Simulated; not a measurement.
# Bi2Se3 (Paraguanajuatite) (R-3m): settings compared

One crystal, Bi2Se3 (Paraguanajuatite), is run at these levels: revPBE, BLYP, PBEsol; tasks: band structure.

Program: an electronic-structure code. These are calculated values, not measurements. Logs are shortened: lines on timing, memory, paths and dates and some standing lists are left out, and cuts for length are marked.

**1. Starting point**

The structure is trigonal, space group R-3m (No. 166). Conventional cell: a = 4.143 Å, b = 4.143 Å, c = 28.636 Å, α = 90.00°, β = 90.00°, γ = 120.00°. Bi (site symmetry 3m) is surrounded by 6 Se at 2.85 to 3.07 Å. Se (site symmetry 3m) is surrounded by 3 Bi at 2.85 Å. Se (site symmetry -3m) has 6 Bi at 3.07 Å as nearest neighbours.

**2. Band structure, revPBE**

Input file input.yaml:

```yaml
crystal:
  lattice:
    - [2.0715, 1.1959810826, 9.5453333333]
    - [-2.0715, 1.1959810826, 9.5453333333]
    - [0.0, -2.3919621653, 9.5453333333]
  atoms:
    - { symbol: Bi, position: [0.5992, 0.5992, 0.5992] }
    - { symbol: Bi, position: [0.4008, 0.4008, 0.4008] }
    - { symbol: Se, position: [0.7883, 0.7883, 0.7883] }
    - { symbol: Se, position: [0.2117, 0.2117, 0.2117] }
    - { symbol: Se, position: [0.0, 0.0, 0.0] }
hamiltonian:
  xc: revpbe
  pseudopotentials: { kind: paw }
kpoints:
  mp_grid: { grid: [8, 8, 8] }
  band_path:
    path:
      - [[0.0, 0.0, 0.0], [0.5, 0.0, 0.0], [0.5, 0.1771325325, -0.1771325325]]
      - [[0.8228674675, 0.5, 0.1771325325], [0.5, 0.5, 0.5], [0.0, 0.0, 0.0], [0.3385662663, 0.0, -0.3385662663]]
      - [[0.6614337337, 0.3385662663, 0.0], [0.5, 0.5, 0.0], [0.6614337337, 0.6614337337, 0.1771325325], [0.5, 0.5, 0.5]]
      - [[0.5, 0.0, 0.0], [0.8228674675, 0.3385662663, 0.3385662663]]
    npoints: 14
scf:
  occupations: { method: fermi_dirac, width: 0.05 }
  n_extra_bands: 12
output:
  forces: true
  stress: true
  eigenvalues: true
  fatbands: true
  write_density: true
  write_potential: true
  elf: true
  volumetric_format: npy
```

Potentials or basis: built-in PAW.

Launch:

```sh
> dft run input.yaml --threads 2 --pin off --max-ram 5632MiB --backend cpu --events-out ev --progress --plain --runs-dir out
```

The log of the run:

```text
Warning: RAYON_NUM_THREADS=2 ignored (pool sized by the plan → 2); use --threads N
basis.fft_grid_basis auto: the FFT boxes are laid along the combinations [[1, -1, 0], [0, 1, 0], [0, -1, 1]] of the cell's own vectors, 4.143, 9.840 and 4.143 Å long. The dense box has 30×72×30 points. Along the cell's own vectors, as sized, it would have 72×72×72, 5.76 times as many. Of the 12 symmetry operations that the crystal satisfies within crystal.symmetry.tolerance (time reversal apart; of a slab, those that keep its plane) the dense box along the cell's own vectors carries 12, and the one as laid loses 8 of those. basis.fft_grid_basis: typed keeps the cell's own vectors: state it where this run's energies or levels are differenced outside the engine with another run's, or held beside a run that keeps those vectors. Those combinations have planes normal to reciprocal vector 3, as the cell's own vectors have. Each planar average written beside output.write_density, output.write_potential has a row for each plane of the box: 30. The volumetric files lie along those combinations, not along the cell's own vectors: a cube or XSF file states them, and fields.json those of NumPy files.
scf.n_extra_bands = 12 over 39 filled bands (N_el = 78.0): the run solves 51 bands
Engine: dft, x86_64-unknown-linux-gnu
Pseudopotentials: kind: paw
Pseudopotential: Bi, paw, valence charge 15, recommended cutoff 420 eV (normal), Bi.paw
Pseudopotential: Se, paw, valence charge 16, recommended cutoff 420 eV (normal), Se.paw
Functional definition: revPBE
  parameter kappa = 1.245
  parameter beta = 0.06672455060314922
  exchange = pbe_x(kappa = kappa, mu = beta*pi^2/3)
  correlation = pbe_c(beta = beta)
Crystal: 5 atoms, lattice volume = 141.890 Å³
Basis set: ecut = 420 eV, 2743 PW (Γ), FFT grids on a1−a2, a2, −a2+a3, exchange–correlation on 60×144×60 points (8 copies of the dense FFT grid, shifted against one another)
Bands: 51, of which v1, the nominal top of the filled ones, is band 39 counted from 1 (38 counted from 0)
Symmetry: 12 space group operations
Space group: R-3m (ITA 166), of the structure as read, at distance tolerance 5.2e-5 Å
k-points: 65 of 512
Non-local potential: Bi, projectors of the file, l = 0: 2, l = 1: 2, l = 2: 2, l = 3: 2
Non-local potential: Se, projectors of the file, l = 0: 2, l = 1: 2, l = 2: 3, l = 3: 1
PAW form: soft (Blöchl's): semilocal exchange-correlation on the pseudo side does not see the compensation charge
PAW frozen core: Bi, regenerated for the run's functional, and the local potential with it (the file was generated under x = pbe(κ = 0.804, μ = 0.2195149727645171), c = pbe(β = 0.06672455060314922))
PAW frozen core: Se, regenerated for the run's functional, and the local potential with it (the file was generated under x = pbe(κ = 0.804, μ = 0.2195149727645171), c = pbe(β = 0.06672455060314922))
PAW one-centre angular grid: Bi, 590 points (default); XC on 64 Gauss nodes
PAW one-centre angular grid: Se, 590 points (default); XC on 64 Gauss nodes
Initial density: superposition of atomic densities (neutral atoms: chi_scale 0, normalization atom), corrected by the library's trained network
Initial wavefunctions: pseudopotential atomic-orbital guess
Functional: x = revpbe(κ = 1.245, μ = 0.2195149727645171), c = pbe(β = 0.06672455060314922)
SCF iter   1: F=—  HF=-41237.235047 eV  |F-HF|=—  |Δ(HF+E_count)|=         —  Δρ=1.94e-3  dr2=4.54e-3  ethr=1.77e-3  ⟨swp⟩=8.1  Hψ=14234  notcnv=0  defer=83
preconditioner: auto → Resta (q_TF=auto, 2.469 Å⁻¹)  ε∞=3.3  [insulator: Δε(μ)=0.270 eV  Ē_g=10.970 eV  σ=0.050 eV  W_gap=0.87  n_scr=36 (ndim 8)  ℏωp=16.5 eV  f_vac=0.033  D(μ)=0.01/eV (n_scr^D=0)  ε∞_Penn≈3.3]
SCF iter   2: F=—  HF=-41237.233540 eV  |F-HF|=—  |Δ(HF+E_count)|=   1.51e-3  Δρ=8.77e-4  dr2=9.24e-4  ethr=5.83e-6  ⟨swp⟩=2.0  Hψ=6459  notcnv=0  defer=217
SCF iter   3: F=—  HF=-41237.234045 eV  |F-HF|=—  |Δ(HF+E_count)|=   5.05e-4  Δρ=3.87e-4  dr2=2.10e-4  ethr=1.19e-6  ⟨swp⟩=2.4  Hψ=4412  notcnv=0  defer=217
SCF iter   4: F=—  HF=-41237.234243 eV  |F-HF|=—  |Δ(HF+E_count)|=   1.98e-4  Δρ=7.68e-5  dr2=1.08e-5  ethr=2.69e-7  ⟨swp⟩=2.0  Hψ=3924  notcnv=0  defer=217
SCF iter   5: F=—  HF=-41237.234263 eV  |F-HF|=—  |Δ(HF+E_count)|=   1.95e-5  Δρ=3.59e-5  dr2=2.72e-6  ethr=1.39e-8  ⟨swp⟩=2.0  Hψ=5550  notcnv=0  defer=217
SCF iter   6: F=—  HF=-41237.234267 eV  |F-HF|=—  |Δ(HF+E_count)|=   3.99e-6  Δρ=1.55e-5  dr2=7.21e-7  ethr=3.49e-9  ⟨swp⟩=2.0  Hψ=5550  notcnv=0  defer=217
SCF iter   7: F=—  HF=-41237.234268 eV  |F-HF|=—  |Δ(HF+E_count)|=   9.16e-7  Δρ=8.89e-6  dr2=6.46e-7  ethr=9.24e-10  ⟨swp⟩=2.0  Hψ=3910  notcnv=0  defer=217
SCF iter   8: F=-41237.234268 eV  HF=-41237.234268 eV  |F-HF|=5.45e-8  |Δ(HF+E_count)|=   3.66e-8  Δρ=2.79e-6  dr2=1.15e-8  ethr=1.28e-10  ⟨swp⟩=14.3  Hψ=25379  notcnv=0
SCF 1 converged in 8 iterations: F = -41237.234268 eV  dr2 = 1.15e-8
NSCF: frozen V_eff on 130 k-points
SCF converged after 8 iterations
Free energy (F): -41237.234268 eV
Harris-Foulkes:  -41237.234268 eV  (|F-HF|=5.45e-8)
Internal energy: -41237.234119 eV  (E = F + TS)
E sigma→0 (E₀):  -41237.234193 eV
Entropy (-TS):   -0.000148 eV (-0.030 meV/atom)
Fermi energy:    9.298258 eV
--- Per-component energies (eV) ---
  E_band       = -1332.578628
  E_kinetic    = 957.586090
  E_local      = -10355.621579  (includes V_loc(G=0)·N_el)
  E_nonlocal   = -667.040731
  E_hartree    = 4613.261095
  E_xc         = -617.796894
  E_vxc        = -584.613624  (∫ρ·V_xc dr)
  E_paw        = -27092.732738  (= ΣΔE_a)
  E_vpaw       = 90.593829  (= ΣTr[D̂ρ^β])
  E_aug_tail   = -0.002605  (compensation charges beyond the density's cutoff)
  E_ewald      = -8074.376580
  E_core_change = -0.510178  (= ΣΔE_core)
  E_smearing   = -0.000148  (= −TS)
  E_closure    = 0.000000  (closes the sum)
  Σ components = -41237.234268   (vs F -41237.234268, Δ=0.00e0)
--- Forces (eV/Å), atoms counted from 1 ---
  atom   1  Bi     0.00000000    -0.00000000     0.16063320
  atom   2  Bi     0.00000000     0.00000000    -0.16063320
  atom   3  Se     0.00000000    -0.00000000     0.15731094
  atom   4  Se     0.00000000     0.00000000    -0.15731094
  atom   5  Se     0.00000000    -0.00000000     0.00000000
  max |Σ_I F_I| component: 2.78e-17 eV/Å
--- Stress (GPa, compression-positive) ---
        3.727165       0.000000       0.000000
        0.000000       3.727165      -0.000000
        0.000000      -0.000000       3.830308
  P = ⅓ Tr σ = 3.7615 GPa (37.615 kbar)
--- Band table (eV; the first three rows and the last of 65) ---
  k-point 0: bands = ["-38.1927", "-38.1927", "-38.1925", "-38.1925", "-38.1864", "-38.1864", "-38.1858", "-38.1858", "-38.1831", "-38.1829", "-38.0728", "-38.0642", "-38.0642", "-38.0332", "-38.0332", "-14.0232", "-14.0232", "-14.0215", "-14.0215", "-14.0149", "-14.0124", "-14.0028", "-14.0028", "-14.0003", "-14.0003", "-5.2643", "-4.5344", "-3.6669", "-0.3382", "0.4312", "6.9965", "7.0479", "7.2760", "7.2760", "7.2834", "7.2834", "7.9337", "7.9337", "9.1612", "9.4321", "10.5759", "10.5759", "11.3216", "11.8970", "11.8970", "15.0352", "16.1843", "16.1843", "16.2955", "16.3712", "16.9826"]
  k-point 1: bands = ["-38.1927", "-38.1927", "-38.1925", "-38.1924", "-38.1864", "-38.1864", "-38.1858", "-38.1858", "-38.1831", "-38.1829", "-38.0728", "-38.0642", "-38.0642", "-38.0332", "-38.0332", "-14.0252", "-14.0232", "-14.0195", "-14.0178", "-14.0127", "-14.0102", "-14.0051", "-14.0034", "-14.0023", "-14.0003", "-5.1223", "-4.4137", "-3.5840", "-0.4301", "0.2671", "6.1286", "6.2252", "6.7839", "6.8797", "7.3767", "7.7981", "7.8015", "8.1774", "8.4507", "10.3229", "10.9713", "11.0395", "11.3288", "11.8895", "12.1474", "14.6850", "15.2752", "16.3095", "16.5066", "16.9160", "17.2135"]
  k-point 2: bands = ["-38.1926", "-38.1926", "-38.1925", "-38.1924", "-38.1864", "-38.1864", "-38.1859", "-38.1858", "-38.1830", "-38.1829", "-38.0727", "-38.0643", "-38.0642", "-38.0332", "-38.0331", "-14.0315", "-14.0284", "-14.0121", "-14.0116", "-14.0098", "-14.0079", "-14.0053", "-14.0033", "-14.0022", "-13.9999", "-4.7101", "-4.0835", "-3.3737", "-0.7727", "-0.1869", "5.0359", "5.5496", "6.0069", "6.2938", "6.7881", "7.3337", "7.8959", "8.0034", "8.6325", "10.4033", "11.1418", "11.3616", "11.9545", "12.3435", "13.2559", "13.8008", "15.4667", "16.5458", "16.9760", "17.2178", "17.7119"]
  k-point 64: bands = ["-38.1927", "-38.1927", "-38.1925", "-38.1925", "-38.1864", "-38.1864", "-38.1858", "-38.1858", "-38.1831", "-38.1829", "-38.0728", "-38.0642", "-38.0642", "-38.0332", "-38.0332", "-14.0232", "-14.0232", "-14.0215", "-14.0215", "-14.0147", "-14.0126", "-14.0028", "-14.0028", "-14.0002", "-14.0002", "-5.1058", "-4.8678", "-3.3762", "-0.7786", "0.8085", "6.4756", "7.1615", "7.1615", "7.5239", "7.5239", "7.6474", "7.7647", "7.7647", "8.7213", "9.8256", "10.8798", "10.8798", "11.2564", "11.5599", "11.5599", "14.9892", "15.8663", "15.8663", "16.2522", "16.6095", "17.6669"]
```

Wall time 63 s (2 threads of Intel Xeon at 2.50GHz (Skylake/Cascade Lake), shared host); peak memory 0.88 GiB.

What came out:

- Free energy: -41237.2343 eV
- Pressure: 3.8 GPa
- Largest force: 0.161 eV/Å
- Band gap on the k mesh: 0.27 eV, direct
- Band gap along the path: 0.27 eV, direct

Forces on the atoms (eV/Å):
```
Bi   0.000  0.000  0.161
Bi   0.000  0.000 -0.161
Se   0.000  0.000  0.157
Se   0.000  0.000 -0.157
Se   0.000  0.000  0.000
```

Stress tensor (GPa, compression positive):
```
3.73 0.00 0.00
0.00 3.73 0.00
0.00 0.00 3.83
```

Levels at the corners of the path, in eV from the valence-band top:
| point | band 37 | band 38 | band 39 | band 40 | band 41 | band 42 |
| --- | --- | --- | --- | --- | --- | --- |
| Γ | -1.23 | -1.23 | 0.00 | 0.27 | 1.41 | 1.41 |
| L | -2.14 | -1.25 | -0.56 | 0.88 | 1.94 | 3.01 |
| B1 | -1.88 | -1.08 | -0.71 | 1.69 | 2.26 | 2.87 |
| B | -1.88 | -1.08 | -0.71 | 1.69 | 2.26 | 2.87 |
| Z | -1.40 | -1.40 | -0.44 | 0.66 | 1.72 | 1.72 |
| Γ | -1.23 | -1.23 | 0.00 | 0.27 | 1.41 | 1.41 |
| X | -1.75 | -1.22 | -0.69 | 1.70 | 2.54 | 2.62 |
| Q | -1.75 | -1.22 | -0.69 | 1.70 | 2.54 | 2.62 |
| F | -1.87 | -1.65 | -1.00 | 1.38 | 1.98 | 2.60 |
| P1 | -1.53 | -1.41 | -1.12 | 1.35 | 2.06 | 2.37 |
| Z | -1.40 | -1.40 | -0.44 | 0.66 | 1.72 | 1.72 |
| L | -2.14 | -1.25 | -0.56 | 0.88 | 1.94 | 3.01 |
| P | -1.53 | -1.41 | -1.12 | 1.35 | 2.06 | 2.37 |

Caveat: spin-orbit coupling is left out, which as a rule narrows the gap of such compounds by several tenths of an eV; the PAW data sets come from PBE, with cores solved anew for the run's functional, which leaves a small shift of forces and pressure.

(Continued in part 2 of 2.)
